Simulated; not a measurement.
The cell is COD entry 4343902, as deposited and not checked against the literature; nothing was relaxed.

An input for LaI: DFT, PBEsol, all-electron LAPW, scalar-relativistic.

Command: `dft run input.yaml --threads 1 --pin off --max-ram 4096MiB --backend cpu --events-out ev --progress --plain --runs-dir out` The run took 31 s on 1 thread of Intel(R) Xeon(R) 6975P-C (Granite Rapids), with other jobs on the host, peak memory 0.45 GiB.

```yaml
crystal:
  lattice:
    - [3.9292012919, 0.0, 0.0]
    - [-1.9646006459, 3.4027881353, 0.0]
    - [0.0, 0.0, 9.712]
  atoms:
    - { symbol: La, position: [0.0, 0.0, 0.0] }
    - { symbol: La, position: [0.0, 0.0, 0.5] }
    - { symbol: I, position: [0.3333333333, 0.6666666667, 0.25] }
    - { symbol: I, position: [0.6666666667, 0.3333333333, 0.75] }
kpoints:
  mp_grid: { grid: [8, 8, 3] }
  band_path:
    path:
      - [0.0, 0.0, 0.0]
      - [0.5, 0.0, 0.0]
      - [0.3333333333, 0.3333333333, 0.0]
      - [0.0, 0.0, 0.0]
      - [0.0, 0.0, 0.5]
      - [0.5, 0.0, 0.5]
      - [0.3333333333, 0.3333333333, 0.5]
      - [0.0, 0.0, 0.5]
      - [0.5, 0.0, 0.5]
    npoints: 14
scf:
  occupations: { method: fermi_dirac, width: 0.02 }
hamiltonian:
  xc: pbesol
  pseudopotentials: { kind: all_electron, lapw: { basis_error: 0.001 } }
output:
  forces: true
  stress: true
  eigenvalues: true
  populations: true
  dos: { projected: true, de: 0.2, e_range: [-14, 8] }
```

Set-up and iterations as logged by the program (the results part is left out, to be predicted):

```
La: projections on atomic orbitals take those of the free atom 1s2 2s2 2p6 3s2 3p6 3d10 4s2 4p6 4d10 4f0 5s2 5p6 5d1 6s2, of charge +0.00 (hamiltonian.pseudopotentials.projection_atoms)
I: projections on atomic orbitals take those of the free atom 1s2 2s2 2p6 3s2 3p6 3d10 4s2 4p6 4d10 5s2 5p5, of charge +0.00 (hamiltonian.pseudopotentials.projection_atoms)
LAPW: plane waves up to 6.256 Å⁻¹, error target 1.0e-3 eV per atom; small_component_spin mean_spin; I in spheres of 1.654 Å, 25 of its electrons in bands, Dirac shells []; La in spheres of 1.669 Å, 29 of its electrons in bands, Dirac shells []
Engine: dft
Pseudopotentials: kind: all_electron
Pseudopotential: La, LAPW, valence charge 29, Koelling and Harmon's equation, gaussian nucleus
Pseudopotential: I, LAPW, valence charge 25, Koelling and Harmon's equation, gaussian nucleus
Functional definition: PBEsol
  exchange = pbesol_x
  correlation = pbesol_c
Crystal: 4 atoms, lattice volume = 129.852 Å³
Basis set: ecut = 149.12656574151325 eV, 535 PW (Γ), exchange–correlation at level 2
Bands: 65, of which v1, the nominal top of the filled ones, is band 54 counted from 1 (53 counted from 0)
Symmetry: 24 space group operations
Space group: P63/mmc (ITA 194), of the structure as read, at distance tolerance 5.1e-5 Å
k-points: 20 of 192
Non-local potential: La, projectors of the file, none
Non-local potential: I, projectors of the file, none
Initial density: superposition of atomic densities (chi_scale 0.1, normalization cell, long waves kept (reshape's long-wave potential 0.00 eV rms))
Initial wavefunctions: plane waves of lowest kinetic energy (no species holds an atomic orbital)
Functional: x = pbesol(κ = 0.804, μ = 0.12345679012345678), c = pbesol(β = 0.046)
iter 1 solved again at ethr=1.43e-3 eV; its pass at ethr=1.00e-1 eV (dr2=1.55e0 eV) is discarded
SCF iter   1: F=—  HF=-849166.682667 eV  |F-HF|=—  |Δ(HF+E_count)|=         —  Δρ=1.58e-2  dr2=1.55e0  ethr=1.43e-3  ⟨swp⟩=2.0  Hψ=8089  notcnv=0
SCF iter   2: F=—  HF=-849166.217001 eV  |F-HF|=—  |Δ(HF+E_count)|=   4.66e-1  Δρ=9.85e-3  dr2=5.87e-1  ethr=1.43e-3  ⟨swp⟩=3.0  Hψ=4480  notcnv=0
SCF iter   3: F=—  HF=-849166.133237 eV  |F-HF|=—  |Δ(HF+E_count)|=   8.38e-2  Δρ=7.74e-3  dr2=3.88e-1  ethr=5.44e-4  ⟨swp⟩=2.0  Hψ=4140  notcnv=0
SCF iter   4: F=—  HF=-849166.023135 eV  |F-HF|=—  |Δ(HF+E_count)|=   1.10e-1  Δρ=2.91e-3  dr2=5.10e-2  ethr=3.59e-4  ⟨swp⟩=3.0  Hψ=4369  notcnv=0
iter 5 solved again at ethr=1.21e-6 eV; its pass at ethr=4.73e-5 eV (dr2=1.30e-3 eV) is discarded
SCF iter   5: F=—  HF=-849166.004083 eV  |F-HF|=—  |Δ(HF+E_count)|=         —  Δρ=8.38e-4  dr2=1.30e-3  ethr=1.21e-6  ⟨swp⟩=2.0  Hψ=7094  notcnv=0
the basis was enlarged: its passes take 563.6 KiB over the memory plan, 1 of 1 planned eigensolver slots
SCF iter   6: F=—  HF=-849166.003751 eV  |F-HF|=—  |Δ(HF+E_count)|=   3.32e-4  Δρ=4.70e-4  dr2=3.79e-4  ethr=1.21e-6  ⟨swp⟩=2.5  Hψ=4184  notcnv=0
SCF iter   7: F=—  HF=-849166.003829 eV  |F-HF|=—  |Δ(HF+E_count)|=   7.84e-5  Δρ=2.23e-4  dr2=1.13e-4  ethr=3.51e-7  ⟨swp⟩=2.2  Hψ=4168  notcnv=0
SCF iter   8: F=—  HF=-849166.003845 eV  |F-HF|=—  |Δ(HF+E_count)|=   1.52e-5  Δρ=4.71e-5  dr2=5.30e-6  ethr=1.04e-7  ⟨swp⟩=2.7  Hψ=4193  notcnv=0
SCF iter   9: F=—  HF=-849166.003829 eV  |F-HF|=—  |Δ(HF+E_count)|=   1.51e-5  Δρ=2.39e-5  dr2=1.01e-6  ethr=4.91e-9  ⟨swp⟩=2.0  Hψ=4164  notcnv=0
SCF iter  10: F=-849166.003830 eV  HF=-849166.003830 eV  |F-HF|=2.93e-8  |Δ(HF+E_count)|=   3.41e-7  Δρ=6.01e-6  dr2=8.35e-8  ethr=9.36e-10  ⟨swp⟩=3.0  Hψ=4238  notcnv=0
```

Problem. What pressure will this run report?

Solution. -1.77 GPa (positive in compression).

Problem. Is there a band gap?

Solution. None at this level of theory (metallic, semimetallic, or a small gap that the functional closes).
